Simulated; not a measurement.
**Al₃GaN₄: from supercell energies to defect levels (N vacancy)**

Level of theory: DFT PBE, scalar-relativistic, plane waves, PAW. Settings: 420 eV cutoff, 2×2×2 k-mesh, shifted by half a step, Gaussian smearing of 0.01 eV, collinear spin in charge 0, +2 alone.

Host crystal, relaxed:

```yaml
crystal:
  lattice:
    - [5.08300, 0.00000, -0.00018]
    - [0.00000, 3.15106, 0.00000]
    - [-0.00358, 0.00000, 5.45540]
  atoms:
    - { symbol: Al, position: [0.50017, 0.50000, 0.16730] }
    - { symbol: Al, position: [0.00065, 0.50000, 0.83503] }
    - { symbol: Al, position: [0.00094, 0.00000, 0.33148] }
    - { symbol: Ga, position: [0.49941, 0.00000, 0.66622] }
    - { symbol: N, position: [0.11010, 0.00000, 0.66627] }
    - { symbol: N, position: [0.12283, 0.50000, 0.16717] }
    - { symbol: N, position: [0.62584, 0.50000, 0.84123] }
    - { symbol: N, position: [0.62366, 0.00000, 0.32529] }
```

The N vacancy was set at (0.110, 0.000, 0.666) of the host cell, in a supercell of 32 sites (350 Å³), relaxed at fixed cell in each charge q. The host's Kohn–Sham gap is 3.37 eV and its static dielectric constant 9.2 (mean). For each charge: the supercell's free energy over the neutral one with q electrons exchanged at the valence band top, F(q) − F(0) + qE_v; the image-charge term; and the term that aligns the potential far from the defect with the host's.

| q | F(q) − F(0) + qE_v (eV) | image charge (eV) | alignment (eV) |
| --- | --- | --- | --- |
| +3 | -4.391 | 2.876 | -0.844 |
| +2 | -3.520 | 1.278 | -0.518 |
| +1 | -2.996 | 0.320 | -0.232 |
| 0 | 0.000 | 0.000 | 0.000 |
| -1 | 2.806 | 0.320 | 0.206 |

Question: Add the terms and find the levels between neighbouring charges, ε(q/q′) = [A(q′) − A(q)]/(q − q′), with and without the two corrections.

Answer: A(q): -2.359 eV for +3, -2.759 eV for +2, -2.908 eV for +1, 0.000 eV for 0, 3.332 eV for -1.
| level | corrected (eV over E_v) | uncorrected (eV) |
| --- | --- | --- |
| (+3/+2) | -0.40 | 0.87 |
| (+2/+1) | -0.15 | 0.52 |
| (+1/0) | 2.91 | 3.00 |
| (0/-1) | 3.33 | 2.81 |

As a check, a point charge in a simple cubic cell of this volume has q²αe²/(2εL) = 0.314 q² eV (e² = 14.40 eV Å, α = 2.837, L = 7.04 Å); the shape of the real cell and the anisotropy of ε can change it somewhat. The term grows as q², so it pushes donor levels down and acceptor levels up. The program doubts the alignment for q = +3, +2, +1, -1, so levels beside it are uncertain by about that term.

Question: Which of these charges is lowest with the Fermi level at the valence band top, at mid-gap and at the conduction band bottom?

Answer: The line A(q) + qE_F that lies lowest gives the charge: +1 at E_F = 0.00 eV, +1 at E_F = 1.69 eV, -1 at E_F = 3.37 eV. (+3/+2) and (+2/+1) fall outside this Kohn–Sham gap, so the change of charge isn't reached within it; the real gap is usually wider and may hold a localised level, while a level that comes from a carrier in the host's bands only marks the band edge and moves with it. Charges beyond those computed could lie lower near the band edges.

Question: The neutral defect forms at 5.12 eV with atoms taken from and returned to the elements. What are the formation energies at those three Fermi levels, and what share of sites would hold the defect at 1200 K with E_F at mid-gap, if the host still stood at that temperature?

Answer: E_f = E_f(0) + A(q) + qE_F = 2.21, 3.90, 5.07 eV. In the dilute limit the share is exp(−E_f/k_BT) = exp(−3.895/0.1034) = 4.4×10⁻¹⁷, leaving out degeneracy and vibrational entropy. This is the N-rich limit; a poorer supply of N lowers E_f, in a binary host by up to its heat of formation per N atom. The small cell and the narrow Kohn–Sham gap leave errors of tenths of an eV or more, which change the share by orders of magnitude.

The vacancy acts mainly as a donor: +1 is the lowest of the computed charges over most of the gap, and the (+1/0) level lies high in it, at 2.91 eV. Removing N leaves three Al and one Ga dangling bonds with three electrons. Two fill the low, symmetric combination, while the third occupies a higher, cation-derived state and is easily given up. The donor should therefore compensate acceptors more readily as the Fermi level falls, whereas its high cost near the conduction band argues against it as an equilibrium source of electrons under N-rich conditions.

In AlN and GaN, +3 is generally found to be favoured near the valence band top; its absence here probably reflects the large charge corrections in so small a cell. These even reverse the order of (+3/+2) and (+2/+1), so the calculation doesn't settle whether +2 is skipped. Nor does it establish a stable acceptor state, since (0/-1) practically coincides with the conduction band edge and a triplet for -1 wasn't tested.

Timing: 9 of the runs behind this needed 1.9 s to 1.9 min of wall time each (median 28 s), on 1 to 4 threads of Arm Neoverse V2 or Intel Xeon Platinum 8488C (Sapphire Rapids), where recorded. Of these: PBE single point (32 atoms), 3.3 s on 4 threads; PBE relaxation (5 runs, 31 atoms), 26 s to 1.9 min each on 4 threads. Launch command of the longest: `dft run input.yaml --threads 4 --pin off --max-ram 10240MiB --backend cpu --events-out ev --progress --plain --runs-dir out`. Each time covers all that its run computed. Some machines were shared, and the program was a development build.
